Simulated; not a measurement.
**What a change of settings does to a run on Hf2Cu**

The cell is COD entry 1524980, as deposited and not checked against the literature; nothing was relaxed.

First run: DFT, PBE, PAW with the program's default frozen-core files, scalar-relativistic.

Command: `dft run input.yaml --threads 1 --pin off --max-ram 4096MiB --backend cpu --events-out ev --progress --plain --runs-dir out` The run took 100 s on 1 thread of Arm Neoverse V2, on a shared host, peak memory 0.83 GiB.

```yaml
crystal:
  lattice:
    - [-1.58475, 1.58475, 5.56665]
    - [1.58475, -1.58475, 5.56665]
    - [1.58475, 1.58475, -5.56665]
  atoms:
    - { symbol: Hf, position: [0.34, 0.34, 0.0] }
    - { symbol: Hf, position: [0.66, 0.66, 0.0] }
    - { symbol: Cu, position: [0.0, 0.0, 0.0] }
kpoints:
  mp_grid: { grid: [16, 16, 16] }
  band_path:
    path:
      - [0.0, 0.0, 0.0]
      - [0.0, 0.0, 0.5]
      - [0.25, 0.25, 0.25]
      - [0.0, 0.5, 0.0]
      - [0.0, 0.0, 0.0]
      - [0.5, 0.5, -0.5]
      - [0.2702615981, 0.7297384019, -0.2702615981]
      - [-0.2702615981, 0.2702615981, 0.2702615981]
      - [0.0, 0.0, 0.0]
    npoints: 14
scf:
  occupations: { method: fermi_dirac, width: 0.03 }
hamiltonian:
  xc: pbe
  pseudopotentials: { kind: paw }
output:
  forces: true
  stress: true
  eigenvalues: true
  efg: { contact_densities: true }
  populations: true
  bader: true
  dos: { projected: true, de: 0.2, e_range: [-14, 8] }
  write_density: true
  write_potential: true
  elf: true
  volumetric_format: npy
```

Result: converged; pressure 2.20 GPa; largest force 0.709 eV/Å; 8 SCF iterations.

Spin polarisation is left out, and whether a magnetic state lies lower isn't shown here.

Spin–orbit coupling is left out, though it moves levels of the heavy atoms by tenths of an eV or more.

The input is then changed:

```diff
@@ -24,7 +24,9 @@
 scf:
   occupations: { method: fermi_dirac, width: 0.03 }
+  n_extra_bands: 2
 hamiltonian:
   xc: pbe
   pseudopotentials: { kind: paw }
+  hubbard: { sites: [{ species: Cu, l: d, u_eff: 2.0 }], double_counting: fll }
 output:
   forces: true
@@ -33,9 +35,5 @@
   efg: { contact_densities: true }
   populations: true
-  bader: true
-  dos: { projected: true, de: 0.2, e_range: [-14, 8] }
-  write_density: true
-  write_potential: true
-  elf: true
-  volumetric_format: npy
+basis:
+  ecutrho_ratio: 4
```

Question: Predict the outcome of the changed run.

Answer: It converged; pressure 2.75 GPa; largest force 0.626 eV/Å; 13 SCF iterations.
